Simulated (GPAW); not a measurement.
A run of GPAW 26.7.0:

run.py

```python
from ase import Atoms
from ase.filters import FrechetCellFilter
from ase.io import write
from ase.optimize import BFGS
from gpaw import GPAW, PW, setup_paths

setup_paths.insert(0, '.')

atoms = Atoms(['Sb', 'Sn'],
              cell=[[2.1534146819, 1.2432745463, 3.5737473948],
                    [-2.1534146819, 1.2432745463, 3.5737473948],
                    [0.0, -2.4865490925, 3.5737473948]],
              scaled_positions=[[0.5, 0.5, 0.5],
                                [0.0, 0.0, 0.0]],
              pbc=True)

calc = GPAW(mode=PW(600),
            xc='GGA_X_PBEINT+GGA_C_PBEINT',
            kpts={'size': (5, 5, 5), 'gamma': True},
            occupations={'name': 'fermi-dirac', 'width': 0.05},
            nbands=25,
            convergence={'density': 1e-06, 'energy': 1e-06, 'eigenstates': 1e-10},
            maxiter=150,
            txt='gpaw.txt')
atoms.calc = calc
opt = BFGS(FrechetCellFilter(atoms), trajectory='relax.traj', logfile='-')
done = opt.run(fmax=0.01, steps=40)
calc.write('gs.gpw')
write('result.traj', atoms)
print('Converged:', done)
print('Cell:', atoms.cell.cellpar().round(4))
print('Volume:', round(atoms.get_volume(), 4))
print(atoms.get_scaled_positions().round(5))
```

Potentials or basis: PAW data sets generated in the run's folder for this functional, pw.

The run is started by

```console
$ gpaw-setup -f GGA_X_PBEINT+GGA_C_PBEINT Sb Sn
$ OMP_NUM_THREADS=1 python run.py
```

Hardware: 1 thread of AMD EPYC 7B13 (Zen 3), on a shared host.

Estimate the wall time of this run.

Wall time 56 s on 1 thread of AMD EPYC 7B13 (Zen 3) (shared host), peak memory 0.24 GiB. Counts: scf iterations 47, plane waves 1935, bands 25, k points 19, ion steps 5.
